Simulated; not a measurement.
**CuI: moving I off its site**

CuI, F-43m, a = 6.063 Å (as given, not relaxed at this level: -0.8 GPa). The program: r2SCAN, PAW, 500 eV, Γ-centred 8×8×8 mesh on 2 atoms, Gaussian smearing 0.05 eV; no spin polarisation.

```
CELL_PARAMETERS angstrom
0.00000 3.03150 3.03150
3.03150 0.00000 3.03150
3.03150 3.03150 0.00000
ATOMIC_POSITIONS crystal
Cu 0.75000 0.75000 0.75000
I 0.00000 0.00000 0.00000
```

Atom 2 (I) moves by x along the unit vector (-0.577, -0.577, -0.577), with its periodic images; all else is held. y is the free energy of the cell over the start, F the force along the path summed over the moved atoms.

| x (Å) | y (meV) | F (eV/Å) |
| --- | --- | --- |
| -0.200 | ? | ? |
| -0.150 | 19.9 | 0.23 |
| -0.100 | 9.6 | 0.18 |
| -0.050 | 2.6 | 0.10 |
| 0.000 | 0.0 | 0.00 |
| 0.050 | 3.2 | -0.13 |
| 0.100 | 14.1 | -0.31 |
| 0.150 | 35.2 | -0.54 |
| 0.175 | 50.4 | -0.68 |
| 0.200 | 69.2 | -0.84 |

Question: Fit y = c2 x² + c3 x³ + c4 x⁴ to the energies of the other rows, give the force constant, and predict energy and force of the missing row.

Answer: Least squares on the rows shown. y = 1156 x² + 2265 x³ + 3033 x⁴. The force constant is 2 c2 = 2.31 eV/Å² (for all images moving together, not for a lone atom). With two atoms in a cubic cell this is the optical mode at Γ without the LO field: ω = 521.5 √(2 c2/μ) = 122 cm⁻¹ for μ = 42.34 u. The force −dy/dx at the missing row is 0.29 eV/Å (computed 0.27). At x = -0.200 the fit asked for gives 33.0 meV. The run gave 32.4 meV, so the fit is 0.6 meV too high, a small miss on the scale of the series.

Cost: 10 runs of about 2.1 core-minutes in all, on Oxide Virtual Turin-like Processor (Zen 5) (shared hosts).